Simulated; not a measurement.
Crystal: EuGa4.

```
Eu Ga
1.0
    -2.21000    2.21000    5.36000
     2.21000   -2.21000    5.36000
     2.21000    2.21000   -5.36000
Eu Ga
1 4
Cartesian
  0.0000 0.0000 0.0000
  0.0000 0.0000 6.6464
  0.0000 0.0000 4.0736
  2.2100 0.0000 2.6800
  0.0000 2.2100 2.6800
```

Base run:

```yaml
Program: an electronic-structure code
Functional: PBEsol
Potentials_or_basis: built-in PAW
Cutoff: 420 eV
Density_cutoff: 1680 eV
k_mesh: 9 × 9 × 9
Occupations: fermi-dirac, width 0.05 eV
Spin: collinear spin, ferromagnetic start
Starting_moments: "[7.0, 0.0, 0.0, 0.0, 0.0] μB"
```

Its results: band gap on the k mesh none (metal or under the smearing width); pressure -3.5 GPa; net moment 6.87 μB per cell; site moments Eu +6.80; Ga -0.02 μB; largest force 0.370 eV/Å.

Question: The run is repeated on the same cell with these changes: functional from PBEsol to LDA. What comes out?

Answer: Band gap on the k mesh none (metal or under the smearing width); pressure -5.7 GPa; net moment 6.87 μB per cell; site moments Eu +6.80; Ga -0.01 μB; largest force 0.308 eV/Å.

LDA binds more tightly than PBEsol, so the same cell stands under less pressure.

Caveats: spin-orbit coupling is left out, which moves the levels of the heavy elements; without U or exact exchange the f levels are misplaced, which can close gaps and shift moments and volumes; the PAW data sets come from PBE, with cores solved anew for the run's functional, which leaves a small shift of forces and pressure.

Not every run made on this cell is shown here.

Wall times with 5 atoms in the input: PBEsol band structure, 58 s; LDA band structure, 70 s. They ran on 2 threads of Arm Neoverse V2. Launch command: `dft run input.yaml --threads 2 --pin off --max-ram 5632MiB --backend cpu --events-out ev --progress --plain --runs-dir out`. This isn't a like-for-like benchmark. The hosts were shared, so the times are rough. The program was a development build.
